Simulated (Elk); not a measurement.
**I: Kohn–Sham core eigenvalues**

```yaml
crystal:
  lattice:
    - [2.53835, -3.70662, 0.00000]
    - [2.53835, 3.70662, 0.00000]
    - [-1.62087, 0.00000, 2.38110]
  atoms:
    - { symbol: I, position: [0.50000, 0.50000, 0.50000] }
```

Structure from Materials Project entry mp-639751 (possibly hypothetical), not relaxed further.

The calculation used DFT, PBE, all-electron APW+lo, Dirac cores, scalar-relativistic bands (Elk 11.2.3 with local patches).

The runs use a Γ-centred 9×9×14 k mesh, Fermi–Dirac smearing of 0.0272 eV, R·Kmax = 8 on the mean sphere radius, lmax = 10, no spin polarisation; no run of a second program bears this one out, and levels, gaps and moments can depend on Elk's basis and start.

Levels are Kohn–Sham eigenvalues in eV below the Fermi level. Cores are solved by the Dirac equation on point nuclei, without Breit or QED terms; the bands are scalar-relativistic. These are initial-state values: measured binding energies are usually larger (except deep s levels of the heaviest atoms), while splittings and shifts carry over better.

**Question.** List the core levels of I.

**Answer.** 1s 32955.4, 2s 5085.2, 2p1/2 4770.7, 2p3/2 4471.9, 3s 1021.83, 3p1/2 891.82, 3p3/2 835.60, 3d3/2 606.64, 3d5/2 594.82, 4s 174.67, 4p1/2 129.31, 4p3/2 118.36.

**Question.** What are the spin–orbit splittings of the core shells of I?

**Answer.** 2p 298.8 eV, 3p 56.2 eV, 3d 11.8 eV, 4p 11.0 eV.

Shifts from these values (positive: deeper below the Fermi level) under changes of the run:

```tsv
change	I 1s (eV)	I 4p3/2 (eV)
volume scaled by 0.97	+0.04	+0.05
functional revPBE	+1.18	+0.02
functional PBEsol	?	?
volume scaled by 0.9405	+0.08	+0.10
```

**Question.** Fill in "I 4p3/2 (eV)" for the row "functional PBEsol".

**Answer.** -0.17.

**Question.** Give the missing entry: row "functional PBEsol", column "I 1s (eV)".

**Answer.** -16.34.

Timing: 5 timed runs behind this took 45 to 74 s of wall time each (median 61 s), on one thread of Arm Neoverse V1 (where recorded). Some hosts were shared with other jobs, which can slow a run.
